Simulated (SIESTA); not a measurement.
Bi2Te2Se:

```
Bi Te Se
1.0
     2.16097    1.24764   10.58557
    -2.16097    1.24764   10.58557
     0.00000   -2.49527   10.58557
Bi Te Se
2 2 1
Direct
  0.39172 0.39172 0.39172
  0.60828 0.60828 0.60828
  0.78040 0.78040 0.78040
  0.21960 0.21960 0.21960
  0.00000 0.00000 0.00000
```

The cell is a database's computed one.

| Property | Result |
| --- | --- |
| Program | SIESTA 5.4.2 |
| Task | single point |
| Functional | PBE |
| Potentials or basis | PseudoDojo 0.4 standard (PBE files) |
| Basis | DZP (energy shift 0.003 Ry; two zetas on semicore shells) |
| Grid cutoff | 500 Ry |
| Energy shift | 0.003 Ry |
| k mesh | 7 × 7 × 7 |
| Occupations | fermi-dirac, width 0.05 eV |
| Spin | no spin polarisation |

On this cell: pressure 1.9 GPa; largest force 0.407 eV/Å; band gap on the k mesh 0.49 eV, direct.

The same run follows on a disturbed copy (atoms moved at random, drawn with an rms of 0.05 Å):

```
Bi Te Se
1.0
     2.16097    1.24764   10.58557
    -2.16097    1.24764   10.58557
     0.00000   -2.49527   10.58557
Bi Te Se
2 2 1
Direct
  0.39899 0.39065 0.38552
  0.61450 0.60721 0.59921
  0.78053 0.77699 0.78555
  0.21211 0.22366 0.22110
  0.99463 0.99982 0.00807
```

Task: What changes?

Result: The energy moves by +2.3 meV/atom; pressure 1.8 GPa; largest force 0.571 eV/Å; band gap on the k mesh 0.50 eV, direct.

Forces on the atoms (eV/Å):
```
Bi  -0.036 -0.131 -0.104
Bi  -0.139 -0.124  0.540
Te  -0.011  0.090  0.304
Te   0.149  0.080 -0.519
Se   0.037  0.085 -0.222
```

Stress tensor (GPa, compression positive):
```
 1.78  0.18 -0.31
 0.18  1.76  0.00
-0.31  0.00  1.71
```

Caveats: spin-orbit coupling is left out, which as a rule narrows the gap of such compounds by several tenths of an eV; an odd mesh through Γ misses points on the zone boundary, where band edges often lie; the basis of atomic orbitals isn't converged, which shifts pressures, moduli and gaps.

Cost: of two timed runs behind this (PBE single point; inputs of 5 atoms), the shorter took 6.1 min of wall time and the longer 6.3 min, on one thread of Intel Xeon Platinum 8488C (Sapphire Rapids). Launch command of the longer: `siesta Bi2Te2Se.fdf > Bi2Te2Se.out 2>&1`. The hosts were shared, so the times are rough.
